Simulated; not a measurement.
Input and command of a calculation (plane waves; scalar-relativistic PAW potentials unless the input names others):

```yaml
crystal:
  lattice:
    - [5.6653313024, 0.0, 0.0]
    - [0.0, 5.8038113753, 0.0]
    - [0.0, 0.0, 25.4778074284]
  atoms:
    - { symbol: C, position: [0.25, 0.0, 0.333623685] }
    - { symbol: C, position: [0.25, 0.5, 0.333623685] }
    - { symbol: C, position: [0.75, 0.0, 0.333623685] }
    - { symbol: C, position: [0.75, 0.5, 0.333623685] }
    - { symbol: W, position: [0.0, 0.75, 0.366503595] }
    - { symbol: W, position: [0.0, 0.25, 0.366503595] }
    - { symbol: W, position: [0.5, 0.75, 0.366503595] }
    - { symbol: W, position: [0.5, 0.25, 0.366503595] }
    - { symbol: C, position: [0.25, 0.75, 0.432263415] }
    - { symbol: C, position: [0.25, 0.25, 0.432263415] }
    - { symbol: C, position: [0.75, 0.75, 0.432263415] }
    - { symbol: C, position: [0.75, 0.25, 0.432263415] }
    - { symbol: W, position: [-8.1892e-06, 0.5007274813, 0.4655410628] }
    - { symbol: W, position: [8.1892e-06, -0.0007274813, 0.4655410628] }
    - { symbol: W, position: [0.5000039334, 0.5004178824, 0.4654758357] }
    - { symbol: W, position: [0.4999960666, -0.0004178824, 0.4654758357] }
    - { symbol: C, position: [0.2531978641, 0.5014455909, 0.532348157] }
    - { symbol: C, position: [0.2532078244, -0.0014530063, 0.5323414671] }
    - { symbol: C, position: [0.7467921756, 0.5014530063, 0.5323414671] }
    - { symbol: C, position: [0.7468021359, -0.0014455909, 0.532348157] }
    - { symbol: W, position: [0.0, 0.25, 0.5611237972] }
    - { symbol: W, position: [0.0, 0.75, 0.5607244294] }
    - { symbol: W, position: [0.5, 0.25, 0.5619626997] }
    - { symbol: W, position: [0.5, 0.75, 0.5687804617] }
    - { symbol: "N", position: [0.5, 0.75, 0.6463293633] }
    - { symbol: H, position: [0.3523113163, 0.7506948938, 0.6691860398] }
    - { symbol: H, position: [0.6476886837, 0.7493051062, 0.6691860398] }
basis:
  ecutwfc: 420
kpoints:
  mp_grid: { grid: [5, 5, 1] }
hamiltonian:
  xc: pbe
  dispersion: d3bj
scf:
  occupations: { method: fermi_dirac, width: 0.3 }
  n_extra_bands: 0
  max_iter: 100
output:
  forces: true
  eigenvalues: true
efield:
  axis: 3
  dipole_correction: true
  ramp_width: 0.04
```

```bash
dft run input.yaml --threads 4 --pin off --max-ram 10240MiB --backend cpu --events-out ev --progress --plain --runs-dir out
```

**Question.** Will this input run?

**Answer.** The program refuses it, because of too few bands (scf.n_extra_bands: not typed → 0). Also changed, but not at fault: scf.occupations: {"method": "gaussian", "width": 0.1} → {"method": "fermi_dirac", "width": 0.3}. With the sound run's settings it is accepted.

Abridged log:
```
Error: inconsistent input (scf.n_extra_bands, scf.occupations.method): n_bands = 112 leaves no empty band above the 112 bands per channel that the deck's 223 electrons occupy, and the occupations search for the Fermi level (a smearing at a finite width, or tetrahedra): a level found among occupied bands alone can fill a metal as an insulator; raise scf.n_extra_bands until at least 113 bands are solved (omitted, it auto-derives to 155) (see scf.n_extra_bands in the input reference)
```